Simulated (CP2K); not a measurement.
YSe in CP2K: convergence with k mesh

Crystal: YSe.

```
Y Se
1.0
     4.03263    0.00000    0.00000
     2.01631    3.49236    0.00000
     2.01631    1.16412    3.29263
Y Se
1 1
Direct
  0.50000 0.50000 0.50000
  0.00000 0.00000 0.00000
```

| Property | Result |
| --- | --- |
| Program | CP2K 2026.2 |
| Task | single point |
| Functional | LDA |
| Potentials or basis | GTH_POTENTIALS Y GTH-PADE-q11, Se GTH-PADE-q6; DZVP-MOLOPT-PBE-GTH basis |
| Density cutoff | 6123 eV |
| k mesh | 2 × 2 × 2 |
| Occupations | fermi-dirac, width 0.1 eV |
| Spin | no spin polarisation |

These are the settings of the first run; the series varies k mesh, with any setting tied to it.

Hardware: 1 thread of Arm Neoverse N1, with other jobs on the host.

**Question.** The values tried are 2 × 2 × 2, 3 × 3 × 3, 4 × 4 × 4, 5 × 5 × 5, 6 × 6 × 6, 7 × 7 × 7, 8 × 8 × 8, 10 × 10 × 10, loosest first. From which on does the pressure stay within 0.1 GPa of the tightest run that finished?

**Answer.** From 4 × 4 × 4 on.

```
      k mesh  energy less the tightest run, at zero smearing (meV/atom)  pressure (GPa)  SCF cycles  CPU time (s)  peak memory (GiB)
   2 × 2 × 2                                                      -2.38           -2.14          12            52               0.28
   3 × 3 × 3                                                      40.05           -2.74          12            53               0.28
   4 × 4 × 4                                                      -8.32           -3.32          12            54               0.28
   5 × 5 × 5                                                      -9.48           -3.28          12            56               0.28
   6 × 6 × 6                                                     -10.84           -3.34          12            60               0.28
   7 × 7 × 7                                                       1.35           -3.27          12            65               0.28
   8 × 8 × 8                                                       2.31           -3.24          12            71               0.28
10 × 10 × 10                                                       0.00           -3.29          12            89               0.29
```

Not settled before the last step: the energy (to 1 meV/atom). Meshes of other sizes hit other points, so gaps and Fermi surfaces needn't settle smoothly. The tightest run that finished is the yardstick and may itself not be fully converged.

Caveat, for the tightest run too: the basis of atomic orbitals isn't converged, which shifts pressures, moduli and gaps.
